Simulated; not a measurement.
## Gradients around a point defect in C with nitrogen replacing C

Defect: nitrogen replacing C, cell charge +1, 36 atoms; a supercell of C (space group P6_3mc) built from a structure deposited in the COD (the entry's cell lengths or inner coordinates differ somewhat from later room-temperature determinations), with all atoms left at the host's positions.

Space group P3m1 (No. 156); a = 7.4100, c = 6.7900 Å, γ = 120.00°.

```csv
site,Wyckoff,site symmetry,x,y,z
N,1a,3m.,0.0000,0.0000,0.0000
C2,6e,1,0.0000,0.3333,0.0000
C6,1b,3m.,0.3333,0.6667,0.0000
C8,1c,3m.,0.6667,0.3333,0.0000
C10,1a,3m.,0.0000,0.0000,0.5000
C11,6e,1,0.0000,0.3333,0.5000
C15,1b,3m.,0.3333,0.6667,0.5000
C17,1c,3m.,0.6667,0.3333,0.5000
C19,3d,.m.,0.1111,0.2222,0.0050
C20,3d,.m.,0.1111,0.5556,0.0050
C22,3d,.m.,0.4444,0.2222,0.0050
C28,3d,.m.,0.2222,0.1111,0.5050
C29,3d,.m.,0.2222,0.4444,0.5050
C31,3d,.m.,0.5556,0.1111,0.5050
```

One atom of each set is listed.

The numbers come from a DFT calculation (PBE, plane waves and PAW, scalar-relativistic, 420 eV cutoff, Γ-centred 3×3×3 k-points, Fermi–Dirac smearing 0.01 eV, cell charge +1).

C_Q = eQV_zz/h, which is 24.18 MHz for Q = 1 b and V_zz = 10²¹ V/m²; η = (V_xx − V_yy)/V_zz.

Moments used: Q(14N) = 20.44 mb. A dash for C_Q marks nuclei without such a moment.

Q: What gradients do the nuclei at and around the defect feel?

A: The run is not spin-polarised.

```json
{"site": "N", "atoms alike": "1", "distance (Å)": "0.00", "V_zz (10²¹ V/m²)": "-4.47", "η": "0.00", "C_Q (MHz)": "-2.21"}
{"site": "C19", "atoms alike": "3", "distance (Å)": "1.43", "V_zz (10²¹ V/m²)": "-2.64", "η": "0.47", "C_Q (MHz)": "–"}
{"site": "C2", "atoms alike": "6", "distance (Å)": "2.47", "V_zz (10²¹ V/m²)": "2.06", "η": "0.33", "C_Q (MHz)": "–"}
{"site": "C22", "atoms alike": "3", "distance (Å)": "2.85", "V_zz (10²¹ V/m²)": "2.50", "η": "0.04", "C_Q (MHz)": "–"}
{"site": "C10", "atoms alike": "1", "distance (Å)": "3.40", "V_zz (10²¹ V/m²)": "2.59", "η": "0.00", "C_Q (MHz)": "–"}
{"site": "C28", "atoms alike": "3", "distance (Å)": "3.65", "V_zz (10²¹ V/m²)": "2.56", "η": "0.01", "C_Q (MHz)": "–"}
{"site": "C20", "atoms alike": "3", "distance (Å)": "3.77", "V_zz (10²¹ V/m²)": "1.95", "η": "0.18", "C_Q (MHz)": "–"}
{"site": "C11", "atoms alike": "6", "distance (Å)": "4.20", "V_zz (10²¹ V/m²)": "2.55", "η": "0.01", "C_Q (MHz)": "–"}
{"site": "C6", "atoms alike": "1", "distance (Å)": "4.28", "V_zz (10²¹ V/m²)": "2.50", "η": "0.00", "C_Q (MHz)": "–"}
{"site": "C15", "atoms alike": "1", "distance (Å)": "5.46", "V_zz (10²¹ V/m²)": "2.64", "η": "0.00", "C_Q (MHz)": "–"}
```

The nearest sites are listed, then the nearest (where missing) and the farthest of each element: 10 of 14 sites, with |V_zz| up to 2.66 on the others.

In the pure host the sites of C aren't cubic and carry a gradient already, which isn't given here, so their values aren't the defect's effect alone.

The impurity has 3 C at 1.43 Å.

The defect repeats with the cell of 36 atoms, so it feels its images. C10, C28, C20, C11, C6 and C15 lie about as near to a second image as to the first, so V_zz and η there (zeros too) aren't those beside a lone defect. A uniform background compensates the cell's charge. The neighbours have not yet relaxed around the defect (largest force 0.75 eV/Å), and relaxing can change the values around it severalfold.

Run time: the run behind this (36 atoms in its input) needed 20 s of wall time on one thread of Intel Xeon 6975P-C (Granite Rapids). Launch command: `dft run input.yaml --threads 1 --pin off --max-ram 2560MiB --backend cpu --events-out ev --progress --plain --runs-dir out`. The machine was shared with other jobs. The program was a development build.
